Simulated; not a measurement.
## Relaxation of Zr9PS17

All numbers below come from an electronic-structure code, DFT PBE, scalar-relativistic, plane waves, PAW. Run with 420 eV cutoff, 2×2×2 k-mesh, shifted by half a step, Gaussian smearing of 0.01 eV, no spin polarisation.

What was changed: P on a S site (Wyckoff letter d), charge -1, atoms relaxed at the host's cell.

In a supercell of 27 atoms the defect feels its periodic images.

Spin polarisation was left out.

Command:

```bash
dft run input.yaml --threads 4 --pin off --max-ram 10240MiB --backend cpu --events-out ev --progress --plain --runs-dir out
```

Input:

```yaml
crystal:
  lattice:
    - [5.5278126792, -3.1914841384, 6.7579064593]
    - [0.0, 6.3829682768, 6.7579064593]
    - [-5.5278126792, -3.1914841384, 6.7579064593]
  atoms:
    - { symbol: Zr, position: [0.3333461688, 4.3302e-05, 0.6659656598] }
    - { symbol: Zr, position: [-0.003485402, 0.3348705406, 0.6678902038] }
    - { symbol: Zr, position: [0.6667252383, -2.0484e-06, 0.3324100062] }
    - { symbol: Zr, position: [-4.84456e-05, 0.0004088512, -0.0008562931] }
    - { symbol: Zr, position: [0.3333546453, 0.3334777013, 0.3325187305] }
    - { symbol: Zr, position: [0.6694037169, 0.6646365466, 0.6671857872] }
    - { symbol: Zr, position: [5.03828e-05, 0.6667652467, 0.3328173712] }
    - { symbol: Zr, position: [0.6688172538, 0.3384801782, 0.9919880469] }
    - { symbol: Zr, position: [0.3336111032, 0.666798769, 0.9991834515] }
    - { symbol: P, position: [0.7050161638, 0.3697510798, 0.7024913489] }
    - { symbol: S, position: [0.3730289545, 0.705831083, 0.706177968] }
    - { symbol: S, position: [0.0390852249, 0.3737734186, 0.372112152] }
    - { symbol: S, position: [0.3729477807, 0.3738257861, 0.0382658337] }
    - { symbol: S, position: [0.707030941, 0.7057929564, 0.3721776453] }
    - { symbol: S, position: [0.0390955854, 0.0396748398, 0.7061865393] }
    - { symbol: S, position: [0.3729096481, 0.0396614363, 0.3720993805] }
    - { symbol: S, position: [0.0398864617, 0.7065672005, 0.0390569233] }
    - { symbol: S, position: [0.7069999151, 0.0396911231, 0.0381782466] }
    - { symbol: S, position: [0.2954095418, 0.2935298941, 0.6259755817] }
    - { symbol: S, position: [0.9627210987, 0.6293966796, 0.6250278063] }
    - { symbol: S, position: [0.6268182592, 0.2935328131, 0.2945201493] }
    - { symbol: S, position: [0.962598526, 0.2925894792, 0.9617697719] }
    - { symbol: S, position: [0.2942691295, 0.6268577614, 0.2934375969] }
    - { symbol: S, position: [0.6268389032, 0.962213317, 0.6259191941] }
    - { symbol: S, position: [0.9600295037, 0.9610349067, 0.2933966149] }
    - { symbol: S, position: [0.6258738951, 0.6294034232, 0.9618589591] }
    - { symbol: S, position: [0.294203597, 0.9610239992, 0.9592768376] }
  host:
    lattice:
      - [3.6852084528, 0.0, 0.0]
      - [-1.8426042264, 3.1914841384, 0.0]
      - [0.0, 0.0, 6.7579064593]
    atoms:
      - { symbol: Zr, position: [0.0, 0.0, 0.0] }
      - { symbol: S, position: [0.6666666667, 0.3333333333, 0.7856835537] }
      - { symbol: S, position: [0.3333333333, 0.6666666667, 0.2143164463] }
total_charge: -1
basis:
  ecutwfc: 420
  xc_grid: 2
kpoints:
  mp_grid: { grid: [2, 2, 2], shift: [0.5, 0.5, 0.5] }
hamiltonian:
  xc: pbe
scf:
  occupations: { method: gaussian, width: 0.01 }
output:
  forces: true
  stress: false
  eigenvalues: true
  charged_corrections:
    defect_position: [0.70633896, 0.37300563, 0.70633896]
    epsilon: [[53.0164, 0.0, 0.0], [0.0, 53.0164, 0.0], [0.0, 0.0, 3.7275]]
relax:
  adjacent_minimum: "off"
  f_tol: 0.025
  max_steps: 45
```

F is the free energy.

Steps:

| step | F − F(1) (eV) | largest force component (eV/Å) |
| --- | --- | --- |
| 1 | 0.0000 | 0.432 |
| 2 | -0.0120 | 0.413 |
| 3 | -0.0093 | 0.202 |
| 4 | -0.0596 | 0.048 |
| 5 | -0.0599 | 0.005 |

Relaxed structure:

```cif
data_structure
_symmetry_space_group_name_H-M 'P 1'
_symmetry_Int_Tables_number 1
_cell_length_a 9.2958
_cell_length_b 9.2958
_cell_length_c 9.2958
_cell_angle_alpha 72.977
_cell_angle_beta 72.977
_cell_angle_gamma 72.977
_cell_volume 715.33
loop_
_atom_site_label
_atom_site_type_symbol
_atom_site_fract_x
_atom_site_fract_y
_atom_site_fract_z
_atom_site_occupancy
Zr1 Zr 0.33782 0.00459 0.66849 1
Zr2 Zr 0.99030 0.33305 0.66518 1
Zr3 Zr 0.66959 0.00461 0.33671 1
Zr4 Zr 0.99875 0.00108 0.99768 1
Zr5 Zr 0.33782 0.33639 0.33675 1
Zr6 Zr 0.66630 0.65711 0.66517 1
Zr7 Zr 0.99876 0.66552 0.33316 1
Zr8 Zr 0.66627 0.33309 0.98921 1
Zr9 Zr 0.33424 0.66553 0.99764 1
P1 P 0.70194 0.36873 0.70087 1
S1 S 0.37005 0.71050 0.70570 1
S2 S 0.04375 0.37359 0.36894 1
S3 S 0.37006 0.37357 0.04264 1
S4 S 0.70680 0.71051 0.36895 1
S5 S 0.04372 0.03683 0.70572 1
S6 S 0.37589 0.04269 0.37481 1
S7 S 0.03972 0.70651 0.03863 1
S8 S 0.70682 0.03682 0.04264 1
S9 S 0.29271 0.29646 0.62861 1
S10 S 0.96002 0.62680 0.62444 1
S11 S 0.62970 0.29646 0.29162 1
S12 S 0.96004 0.29232 0.95893 1
S13 S 0.29343 0.63021 0.29233 1
S14 S 0.62968 0.95948 0.62860 1
S15 S 0.96343 0.96021 0.29235 1
S16 S 0.62553 0.62680 0.95894 1
S17 S 0.29344 0.96019 0.96233 1
```

The run converged. Time: 92 s on 4 threads of Arm Neoverse V1, with other jobs on the host, peak memory 2 GiB.